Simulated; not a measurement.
VP: from the end of a run back to its start

The cell (4 atoms) is VP as a measured crystal structure (space group P6_3/mmc). The computed pressure is over 10 GPa in size, so the cell is far from the computed equilibrium volume (the chosen U may not suit it). Source: COD entry 9008921; it may be a high-temperature, high-pressure or metastable form.

```yaml
crystal:
  lattice:
    - [3.18000, 0.00000, 0.00000]
    - [-1.59000, 2.75396, 0.00000]
    - [0.00000, 0.00000, 6.22000]
  atoms:
    - { symbol: V, position: [0.00000, 0.00000, 0.00000] }
    - { symbol: V, position: [0.00000, 0.00000, 0.50000] }
    - { symbol: P, position: [0.33333, 0.66667, 0.25000] }
    - { symbol: P, position: [0.66667, 0.33333, 0.75000] }
```

Atoms are numbered from 1 in the order listed.

The calculation used DFT, PBE+U, PAW, plane waves, scalar-relativistic in a development build ahead of 0.2.0.

| Setting | Value |
| --- | --- |
| Hubbard term (Dudarev form) | U − J = 4.8 eV on V d, on Löwdin-orthonormalised all-electron atomic orbitals |
| Plane-wave cutoff | 420 eV |
| k-point mesh | 8×8×4 (Γ-centred) |
| Occupations | Fermi–Dirac smearing, 0.05 eV |
| Valence electrons | 36 |

Site moments are integrals over atomic spheres and don't add up to the total.

A static U favours moments and orbital order; the result depends on U and need not be the measured state.

In a plain SCF nothing is tried after convergence. Ends within 0.2 meV/atom and 0.1 μB count as one state.

One run gave this history:

| iteration | Harris–Foulkes energy + 7329 (eV) | largest residual (eV) | M (μB) | absolute moment (μB) |
| --- | --- | --- | --- | --- |
| 1 | 0.7342 | 2.89e+00 | 0.00 | 3.61 |
| 2 | 0.7671 | 2.70e-01 | 0.00 | 4.06 |
| 3 | 0.2119 | 2.19e-01 | 0.00 | 4.48 |
| 4 | -0.2146 | 6.40e-01 | 0.00 | 4.27 |
| 5 | -0.3226 | 1.06e-02 | 0.00 | 4.51 |
| 6 | -0.5237 | 4.01e-02 | 0.00 | 4.53 |
| 7 | -0.6534 | 3.22e-03 | 0.00 | 4.48 |
| 9 | -0.8029 | 3.77e-03 | 0.00 | 4.40 |
| 11 | -0.8730 | 4.93e-03 | 0.00 | 4.32 |
| 13 | -0.9081 | 4.59e-03 | 0.00 | 4.25 |
| 15 | -0.9258 | 3.65e-03 | 0.00 | 4.19 |
| 17 | -0.9350 | 2.48e-03 | 0.00 | 4.14 |
| 19 | -0.9407 | 1.83e-03 | 0.00 | 4.10 |
| 21 | -0.9474 | 7.05e-04 | 0.00 | 4.02 |
| 23 | -0.9505 | 1.35e-05 | 0.00 | 3.89 |
| 25 | -0.9505 | 2.15e-07 | 0.00 | 3.89 |
| 27 | -0.9505 | 1.08e-08 | 0.00 | 3.89 |

It ended antiferromagnetic, site moments V1 1.57, V2 -1.57 μB, total 0.00 μB per cell, no gap on the k-mesh.

Question: These set-ups ended in different states. Which one gave the run above?
A. parallel moments, plain SCF [V1 2.00, V2 2.00 μB]
B. opposed moments +-, plain SCF [V1 2.00, V2 -2.00 μB]
C. a moment on one site alone, plain SCF [V1 2.00 μB]

Answer: B. The others ended as follows, with energies against this run: “a moment on one site alone, plain SCF” magnetic with very unequal moments on like atoms, +193 meV/atom; “parallel moments, plain SCF” ferromagnetic with opposed moments on main-group atoms, -74.9 meV/atom.

Run times: 3 timed runs behind this (inputs of 4 atoms) needed 2.8 to 7.9 s of wall time each, on 2 threads (processor not recorded).
